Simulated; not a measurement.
TiPt:

```
Pt Ti
1.0
     3.19200    0.00000    0.00000
     0.00000    3.19200    0.00000
     0.00000    0.00000    3.19200
Pt Ti
1 1
Direct
  0.00000 0.00000 0.00000
  0.50000 0.50000 0.50000
```

A run of the program on this cell left the log below. Logs are shortened: lines on timing, memory, paths and dates and some standing lists are left out, and cuts for length are marked.

```text
Warning: RAYON_NUM_THREADS=2 ignored (pool sized by the plan → 2); use --threads N
scf.n_extra_bands = 6 over 15 filled bands (N_el = 30.0): the run solves 21 bands
Engine: dft, x86_64-unknown-linux-gnu
Pseudopotentials: kind: paw
Pseudopotential: Pt, paw, valence charge 18, recommended cutoff 420 eV (normal), Pt.paw
Pseudopotential: Ti, paw, valence charge 12, recommended cutoff 420 eV (normal), Ti.paw
Functional definition: RPBE
  parameter kappa = 0.804
  parameter beta = 0.06672455060314922
  exchange = rpbe_x(kappa = kappa, mu = beta*pi^2/3)
  correlation = pbe_c(beta = beta)
Crystal: 2 atoms, lattice volume = 32.523 Å³
Basis set: ecut = 420 eV, 619 PW (Γ), exchange–correlation on 48×48×48 points (8 copies of the dense FFT grid, shifted against one another)
Bands: 21, of which v1, the nominal top of the filled ones, is band 15 counted from 1 (14 counted from 0)
Symmetry: 48 space group operations
Space group: Pm-3m (ITA 221), of the structure as read, at distance tolerance 3.2e-5 Å
k-points: 35 of 512
Non-local potential: Pt, projectors of the file, l = 0: 3, l = 1: 2, l = 2: 2, l = 3: 1
Non-local potential: Ti, projectors of the file, l = 0: 3, l = 1: 2, l = 2: 3, l = 3: 1
PAW form: soft (Blöchl's): semilocal exchange-correlation on the pseudo side does not see the compensation charge
PAW frozen core: Pt, regenerated for the run's functional, and the local potential with it (the file was generated under x = pbe(κ = 0.804, μ = 0.2195149727645171), c = pbe(β = 0.06672455060314922))
PAW frozen core: Ti, regenerated for the run's functional, and the local potential with it (the file was generated under x = pbe(κ = 0.804, μ = 0.2195149727645171), c = pbe(β = 0.06672455060314922))
PAW one-centre angular grid: Pt, 590 points (default); XC on 64 Gauss nodes
PAW one-centre angular grid: Ti, 590 points (default); XC on 64 Gauss nodes
Initial density: superposition of atomic densities (neutral atoms: chi_scale 0, normalization atom), corrected by the library's trained network
Initial wavefunctions: pseudopotential atomic-orbital guess
Functional: x = rpbe, c = pbe(β = 0.06672455060314922)
SCF iter   1: F=—  HF=-15042.387507 eV  |F-HF|=—  |Δ(HF+E_count)|=         —  Δρ=4.99e-3  dr2=1.19e-2  ethr=1.77e-3  ⟨swp⟩=4.7  Hψ=2846  notcnv=0
preconditioner: auto → none  [metal: Δε(μ)=0.041 eV  Ē_g=6.466 eV  σ=0.050 eV  W_gap=0.20  n_scr=6 (ndim 8)  ℏωp=24.4 eV  f_vac=0.000  D(μ)=3.19/eV (n_scr^D=32)  sad-step TF]
SCF iter   2: F=—  HF=-15042.388129 eV  |F-HF|=—  |Δ(HF+E_count)|=   6.22e-4  Δρ=3.88e-3  dr2=8.42e-3  ethr=3.96e-5  ⟨swp⟩=1.2  Hψ=1025  notcnv=0  defer=4
SCF iter   3: F=—  HF=-15042.387286 eV  |F-HF|=—  |Δ(HF+E_count)|=   8.43e-4  Δρ=7.03e-4  dr2=1.86e-4  ethr=2.81e-5  ⟨swp⟩=1.9  Hψ=777  notcnv=0  defer=4
SCF iter   4: F=—  HF=-15042.387283 eV  |F-HF|=—  |Δ(HF+E_count)|=   3.20e-6  Δρ=1.21e-4  dr2=5.87e-6  ethr=6.20e-7  ⟨swp⟩=1.6  Hψ=781  notcnv=0  defer=4
SCF iter   5: F=—  HF=-15042.387265 eV  |F-HF|=—  |Δ(HF+E_count)|=   1.81e-5  Δρ=1.83e-5  dr2=5.37e-8  ethr=1.96e-8  ⟨swp⟩=2.0  Hψ=949  notcnv=0  defer=4
SCF iter   6: F=-15042.387265 eV  HF=-15042.387265 eV  |F-HF|=1.53e-9  |Δ(HF+E_count)|=   4.58e-8  Δρ=3.97e-6  dr2=2.00e-9  ethr=1.79e-10  ⟨swp⟩=2.7  Hψ=2515  notcnv=0
SCF 1 converged in 6 iterations: F = -15042.387265 eV  dr2 = 2.00e-9
  greatest PAW one-centre occupation: 1.000 electrons in one spin orbital (limit 2), on the Pt atom at site 0 (counted from 0), in its partial waves of l = 0
NSCF: frozen V_eff on 86 k-points
SCF converged after 6 iterations
Free energy (F): -15042.387265 eV
Harris-Foulkes:  -15042.387265 eV  (|F-HF|=1.53e-9)
Internal energy: -15042.360108 eV  (E = F + TS)
E sigma→0 (E₀):  -15042.373687 eV
Entropy (-TS):   -0.027157 eV (-13.579 meV/atom)
Fermi energy:    18.464950 eV
--- Per-component energies (eV) ---
  E_band       = -330.228624
  E_kinetic    = 909.662281
  E_local      = -2439.838608  (includes V_loc(G=0)·N_el)
  E_nonlocal   = 204.106093
  E_hartree    = 939.836384
  E_xc         = -360.689393
  E_vxc        = -425.958169  (∫ρ·V_xc dr)
  E_paw        = -10518.843085  (= ΣΔE_a)
  E_vpaw       = -457.875060  (= ΣTr[D̂ρ^β])
  E_aug_tail   = 0.000335  (compensation charges beyond the density's cutoff)
  E_ewald      = -3776.504524
  E_core_change = -0.089591  (= ΣΔE_core)
  E_smearing   = -0.027157  (= −TS)
  E_closure    = -0.000000  (closes the sum)
  Σ components = -15042.387265   (vs F -15042.387265, Δ=0.00e0)
--- Forces (eV/Å), atoms counted from 1 ---
  atom   1  Pt    -0.00000000     0.00000000    -0.00000000
  atom   2  Ti     0.00000000    -0.00000000     0.00000000
  max |Σ_I F_I| component: 4.22e-29 eV/Å
--- Stress (GPa, compression-positive) ---
        1.728070       0.000000       0.000000
        0.000000       1.728070       0.000000
        0.000000       0.000000       1.728070
  P = ⅓ Tr σ = 1.7281 GPa (17.281 kbar)
--- Band table (eV; the first three rows and the last of 35) ---
  k-point 0: bands = ["-80.2806", "-39.3045", "-34.4985", "-34.4985", "-34.4985", "-15.3963", "-15.3963", "-15.3963", "9.8684", "12.9130", "12.9130", "15.5062", "15.5062", "15.5062", "19.1068", "19.1068", "20.6506", "20.6506", "20.6506", "25.9071", "25.9071"]
  k-point 1: bands = ["-80.2805", "-39.3032", "-34.5049", "-34.4979", "-34.4979", "-15.4197", "-15.3954", "-15.3954", "10.1596", "13.0265", "13.0984", "15.4434", "15.4434", "15.5748", "18.8978", "19.1708", "20.2204", "20.2204", "20.5363", "24.6823", "26.7103"]
  k-point 2: bands = ["-80.2800", "-39.3000", "-34.5202", "-34.4963", "-34.4963", "-15.4758", "-15.3933", "-15.3933", "10.9586", "13.3340", "13.5926", "15.2970", "15.2970", "15.7534", "18.3637", "19.1917", "19.4429", "19.4429", "20.2491", "22.5681", "28.5789"]
  k-point 34: bands = ["-80.2769", "-39.2661", "-34.5389", "-34.5389", "-34.5389", "-15.5197", "-15.5197", "-15.5197", "13.7692", "13.7692", "13.7692", "16.5443", "16.5443", "16.5443", "17.0403", "17.0403", "20.6609", "20.6609", "22.3698", "26.5748", "26.5748"]
```

Problem. Write the input and the command behind it.

Solution. Band structure with RPBE, no spin polarisation. The files as run (others can give the same):

input.yaml
```yaml
crystal:
  lattice:
    - [3.192, 0.0, 0.0]
    - [0.0, 3.192, 0.0]
    - [0.0, 0.0, 3.192]
  atoms:
    - { symbol: Pt, position: [0.0, 0.0, 0.0] }
    - { symbol: Ti, position: [0.5, 0.5, 0.5] }
hamiltonian:
  xc: rpbe
  pseudopotentials: { kind: paw }
kpoints:
  mp_grid: { grid: [8, 8, 8] }
  band_path:
    path:
      - [[0.0, 0.0, 0.0], [0.0, 0.5, 0.0], [0.5, 0.5, 0.0], [0.0, 0.0, 0.0], [0.5, 0.5, 0.5], [0.0, 0.5, 0.0]]
      - [[0.5, 0.5, 0.0], [0.5, 0.5, 0.5]]
    npoints: 14
scf:
  occupations: { method: fermi_dirac, width: 0.05 }
  n_extra_bands: 6
output:
  forces: true
  stress: true
  eigenvalues: true
  fatbands: false
```

Potentials or basis: built-in PAW.
Run with:
```sh
$ dft run input.yaml --threads 2 --pin off --max-ram 5632MiB --backend cpu --events-out ev --progress --plain --runs-dir out
```

Caveat: spin-orbit coupling is left out, which moves the levels of the heavy elements; the PAW data sets come from PBE, with cores solved anew for the run's functional, which leaves a small shift of forces and pressure.

Cost: the RPBE band structure behind this (2 atoms in its input) took 3.2 s on 2 threads of Intel Xeon at 2.5 GHz (Skylake/Cascade Lake), with a peak memory of 0.34 GiB. The host was shared, so the time is rough. The program was a development build.
